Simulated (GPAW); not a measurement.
Runs of GPAW 26.7.0 on SnO. Symmetry: P4/nmm, No. 129, tetragonal system. The conventional cell has a = 3.814 Å, b = 3.814 Å, c = 4.887 Å, α = 90.00°, β = 90.00°, γ = 90.00°. Sn (site symmetry 4mm) has 4 O at 2.23 Å as nearest neighbours. Around O (site symmetry -4m2) lie 4 Sn at 2.23 Å. The cell is a database's computed one.

```csv
task,level,potentials or basis,spin,cell,k mesh,band path,band points,spin axis theta (degrees),spin axis phi (degrees),soc after scf,gap on the mesh (eV),pressure (GPa),V0 of scaled cells (Å³/atom),B0 (GPa),largest force (eV/Å)
band structure,BP86,"PAW data sets generated in the run's folder for this functional, pw","SOC, no magnetisation",as given,4 × 4 × 4,"GXMGZRAZ,XR,MA",80,90,0,second variation,0.23,(c),-,-,0.28
equation of state,PBEsol,"PAW data sets generated in the run's folder for this functional, pw",off,as given,6 × 6 × 5,-,-,-,-,-,-,-,17.54,(b),-
band structure,optPBE-vdW,"GPAW PAW data sets (gpaw-data 1.2.1), pw","SOC, no magnetisation",as given,4 × 4 × 4,"GXMGZRAZ,XR,MA",100,90,45,second variation,0.24,-,-,-,0.59
band structure,r2SCAN,"GPAW PAW data sets (gpaw-data 1.2.1), pw",off,as given,6 × 6 × 5,"GXMGZRAZ,XR,MA",80,-,-,-,0.28,-0.6,-,-,0.10
single point,TB-mBJ,"GPAW PAW data sets for LDA (gpaw-data 1.2.1), pw",off,as given,6 × 6 × 6,-,-,-,-,-,0.24,-,-,-,-
band structure,LDA,"the program's PAW data sets (release 1.2.1) made for this functional, pw",off,as given,6 × 6 × 5,"GXMGZRAZ,XR,MA",80,-,-,-,0.23,-4.1,-,-,0.30
relaxation of cell and atoms,rSCAN,"GPAW PAW data sets (gpaw-data 1.2.1), pw",off,relaxed,4 × 4 × 4,-,-,-,-,-,0.25,0.1,-,-,0.01
equation of state,LDA,"the program's PAW data sets (release 1.2.1) made for this functional, pw",off,as given,6 × 6 × 5,-,-,-,-,-,-,-,(a),102,-
```

Alike in all rows: cutoff (eV) 800; smearing fermi-dirac 0.05 eV.

Estimate the missing entries.

(a) 17.02; (b) 95; (c) 3.1.

Caveats: the PAW data sets were made with another functional, which shifts forces and pressure a little (some runs); spin-orbit coupling is left out, which moves the levels of the heavy elements (some runs); spin-orbit coupling was added after a scalar SCF, so levels and gaps hold it while energy, forces, pressure and moments don't (some runs); this program's spin-orbit splittings come out too wide for heavy elements (some runs); the cell was scaled at fixed shape and fractional positions, which overstates the stiffness of a crystal with free parameters, most of all of layers and chains (some runs); a model potential gives levels but no total energy (some runs); the real-space grid changes only in steps as the cell moves (some runs).

A k mesh can miss the band edges, and rows without SOC leave out spin-orbit coupling on Sn.

Runs at the PBE level aren't shown here.

Cost: 8 timed runs behind this (inputs of 4 atoms) needed 69 s to 7 min of wall time each (median 5.5 min), on one thread of Arm Neoverse V2 or Intel Xeon 6985P-C (Granite Rapids). Among them: BP86 band structure, 69 s; optPBE-vdW band structure, 80 s; TB-mBJ single point, 4.9 min; r2SCAN band structure, 6 min; PBEsol equation of state, 6.7 min; rSCAN cell relaxation, 7 min. This isn't a like-for-like benchmark. The hosts were shared with other jobs, which can slow a run.
